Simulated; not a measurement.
## HgBr: a sublattice moved along a line

Method: DFT LDA, scalar-relativistic, plane waves, PAW. Cutoff 420 eV, Γ-centred 8×8×8 k-points, Gaussian smearing of 0.05 eV. Spin–orbit coupling is left out, which matters for the heavy elements here. No spin polarisation. Energies are free energies at this smearing, counted from the undisturbed cell; pressure is positive in compression.

Reference structure (as given, not relaxed at this level; it stands at -1.7 GPa, and it needn't be the usual structure):

```yaml
crystal:
  lattice:
    - [-2.33000, 2.33000, 5.56000]
    - [2.33000, -2.33000, 5.56000]
    - [2.33000, 2.33000, -5.56000]
  atoms:
    - { symbol: Hg, position: [0.10800, 0.10800, 0.00000] }
    - { symbol: Hg, position: [0.89200, 0.89200, 0.00000] }
    - { symbol: Br, position: [0.35800, 0.35800, 0.00000] }
    - { symbol: Br, position: [0.64200, 0.64200, 0.00000] }
```

Every Br atom is moved by x along the Cartesian unit vector (0.000, 0.000, 1.000); the cell and all other atoms stay fixed.

| x (Å) | ΔE (meV/cell) | force along x on the moved atoms (eV/Å) | pressure (GPa) | gap on the mesh (eV) |
| --- | --- | --- | --- | --- |
| -0.5000 | 562.7 | 3.57 | 2.6 | 1.40 |
| -0.2500 | 83.4 | 0.81 | -0.8 | 1.36 |
| 0.0000 | 0.0 | 0.00 | -1.7 | 1.36 |
| 0.3750 | 238.9 | -1.78 | 0.5 | 1.36 |

Timing: 4 of the runs behind this (LDA single point; inputs of 4 atoms) needed 9 to 15 s of wall time each, on one thread (processor not recorded). The program was a development build.
